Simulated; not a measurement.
A sound run on FeNi (P4/mmm), parallel moments (DFT, LDA, PAW with the program's default frozen-core files, scalar-relativistic):

```yaml
crystal:
  lattice:
    - [2.533, 0.0, 0.0]
    - [0.0, 2.533, 0.0]
    - [0.0, 0.0, 7.164]
  atoms:
    - { symbol: Fe, position: [0.0, 0.0, 0.0], spin: 3.0 }
    - { symbol: Fe, position: [0.0, 0.0, 0.5], spin: 3.0 }
    - { symbol: Ni, position: [0.5, 0.5, 0.25], spin: 1.5 }
    - { symbol: Ni, position: [0.5, 0.5, 0.75], spin: 1.5 }
magnetization:
  spin_polarized: true
kpoints:
  mp_grid: { grid: [14, 14, 5] }
scf:
  occupations: { method: fermi_dirac, width: 0.08 }
  lower_state_search: "off"
hamiltonian:
  xc: lda
  pseudopotentials: { kind: paw }
output:
  forces: true
  stress: true
  eigenvalues: true
  populations: true
  write_density: true
  write_potential: true
  elf: true
  volumetric_format: npy
```

It converged in 17 iterations. Site moments (μB): Fe1 2.59, Fe2 2.59, Ni3 0.67, Ni4 0.67. Cell moment 6.43 μB. Pressure -19.47 GPa.

The input is then changed, output keys apart:

```diff
+  algorithm: direct_min
-  xc: lda
+  xc: rpbe
```

Problem. What happens?

Solution. Self-consistency was reached. Free energy -20660.3563 eV against -20386.5125 eV (not comparable, since the functional, the files or the filling changed), cell moment 6.63 μB, pressure 2.94 GPa.
```
Engine: dft
Pseudopotentials: kind: paw
Pseudopotential: Fe, paw, valence charge 16, recommended cutoff 420 eV (normal), Fe.paw
Pseudopotential: Ni, paw, valence charge 18, recommended cutoff 420 eV (normal), Ni.paw
Functional definition: RPBE
  parameter kappa = 0.804
  parameter beta = 0.06672455060314922
  exchange = rpbe_x(kappa = kappa, mu = beta*pi^2/3)
  correlation = pbe_c(beta = beta)
Crystal: 4 atoms, lattice volume = 45.965 Å³
Basis set: ecut = 420 eV, 887 PW (Γ), exchange–correlation on 36×36×96 points (8 copies of the dense FFT grid, shifted against one another)
Bands: 47, of which v1, the nominal top of the filled ones, is band 34 counted from 1 (33 counted from 0)
Symmetry: 32 space group operations
Space group: P4/mmm (ITA 123), of the structure as read, at distance tolerance 3.6e-5 Å
Magnetic group: BNS 123.339 (UNI 999), of the structure as read, at distance tolerance 3.6e-5 Å
k-points: 108 of 980
Non-local potential: Fe, projectors of the file, l = 0: 3, l = 1: 2, l = 2: 3, l = 3: 1
Non-local potential: Ni, projectors of the file, l = 0: 3, l = 1: 2, l = 2: 3, l = 3: 1
[...]
--- Stress (GPa, compression-positive) ---
        2.771037      -0.000000       0.000000
       -0.000000       2.771037       0.000000
        0.000000       0.000000       3.288585
  P = ⅓ Tr σ = 2.9436 GPa (29.436 kbar)
--- Band table (eV; the first three rows and the last of 216) ---
  k-point 0 ↑: bands = ["-85.9156", "-85.9155", "-70.7291", "-70.7291", "-46.2323", "-46.2322", "-46.1587", "-46.1587", "-46.1585", "-46.1585", "-36.8335", "-36.8275", "-36.5204", "-36.5204", "-36.5201", "-36.5201", "9.1536", "11.8892", "11.9005", "12.9050", "13.5659", "14.3158", "14.5682", "15.3766", "15.3766", "15.4024", "15.6545", "15.8755", "16.1722", "16.1722", "16.3370", "16.3370", "16.3380" …
  k-point 1 ↑: bands = ["-85.9156", "-85.9155", "-70.7291", "-70.7291", "-46.2323", "-46.2322", "-46.1587", "-46.1587", "-46.1585", "-46.1585", "-36.8329", "-36.8280", "-36.5204", "-36.5204", "-36.5202", "-36.5202", "9.2813", "11.0452", "12.5856", "12.9255", "13.6062", "14.1387", "14.7534", "15.3540", "15.4143", "15.4143", "15.7902", "15.9488", "15.9488", "16.1070", "16.2939", "16.4690", "16.5883" …
  k-point 2 ↑: bands = ["-85.9155", "-85.9155", "-70.7291", "-70.7291", "-46.2323", "-46.2323", "-46.1586", "-46.1586", "-46.1585", "-46.1585", "-36.8314", "-36.8295", "-36.5203", "-36.5203", "-36.5202", "-36.5202", "9.6581", "10.2625", "12.9096", "12.9599", "13.7238", "13.9083", "15.0048", "15.2153", "15.5263", "15.5263", "15.7080", "15.7080", "15.9899", "16.1696", "16.5175", "16.5912", "16.9033" …
  k-point 107 ↓: bands = ["-84.9404", "-84.9404", "-67.5180", "-67.5179", "-45.3147", "-45.3147", "-45.3146", "-45.3146", "-45.2711", "-45.2707", "-33.6538", "-33.6538", "-33.6535", "-33.6535", "-33.5821", "-33.5808", "14.1931", "14.4104", "14.5373", "14.9141", "14.9141", "14.9229", "15.1154", "15.1154", "17.2773", "17.2773", "17.9191", "17.9864", "17.9864", "18.3251", "18.3718", "18.3722", "19.44 …
--- Löwdin populations: 4 sites ---
  site symbol       q [e]    m [muB]
     0     Fe     15.7606     2.7595
     1     Fe     15.7606     2.7595
     2     Ni     17.7797     0.6834
     3     Ni     17.7797     0.6834
  spilling = 0.013521 (of n_electrons = 68.000000)
```

Timing: of two timed runs behind this (inputs of 4 atoms), the shorter took 25 s of wall time and the longer 64 s, on 2 threads of Arm Neoverse V2. Launch command: `dft run input.yaml --threads 2 --pin off --max-ram 6144MiB --backend cpu --events-out ev --progress --plain --runs-dir out`. The hosts were shared, and the program was a development build.
